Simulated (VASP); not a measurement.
Runs of VASP 6.6.1 on YSb. Symmetry: Fm-3m, No. 225, cubic system. The conventional cell has a = 6.190 Å, b = 6.190 Å, c = 6.190 Å, α = 90.00°, β = 90.00°, γ = 90.00°. Sb (site symmetry m-3m) has 6 Y at 3.10 Å as nearest neighbours. Around Y (site symmetry m-3m) lie 6 Sb at 3.10 Å. 

```tsv
task	level	cell	cutoff (eV)	smearing	gap on the mesh (eV)	pressure (GPa)	relaxed volume (Å³/atom)
single point	PBE	as given	520	gaussian 0.028 eV	none	(a)	-
relaxation of cell and atoms	BLYP+D4	relaxed	600	fermi-dirac 0.05 eV	none	0.0	29.50
relaxation of cell and atoms	BLYP+D3(BJ)	relaxed	600	fermi-dirac 0.05 eV	none	0.0	28.70
relaxation of cell and atoms	BLYP+D3	relaxed	600	fermi-dirac 0.05 eV	none	0.0	30.52
```

Alike in all rows: potentials or basis VASP PAW PBE potentials, release 64 (Sb, Y_sv); no spin polarisation; k mesh 8 × 8 × 8.

Problem. Estimate the missing entries.

Solution. (a) 0.5.

Caveats: the PAW data sets were made with another functional, which shifts forces and pressure a little (some runs); pairwise dispersion overbinds metals, which lowers pressure and volume (some runs).

A k mesh can miss the band edges, and the runs leave out spin-orbit coupling on Sb, Y.

A gap of «none» marks a metal or a gap under the smearing width.

Wall times with 2 atoms in the input: PBE single point, 31 s; BLYP+D3 cell relaxation, 92 s; BLYP+D3(BJ) cell relaxation, 98 s; BLYP+D4 cell relaxation, 3.1 min. They ran on one MPI rank of AMD EPYC 9R45 (Zen 5). Launch command: `mpirun -np 1 vasp_std > vasp.out`. This isn't a like-for-like benchmark. The hosts were shared with other jobs.
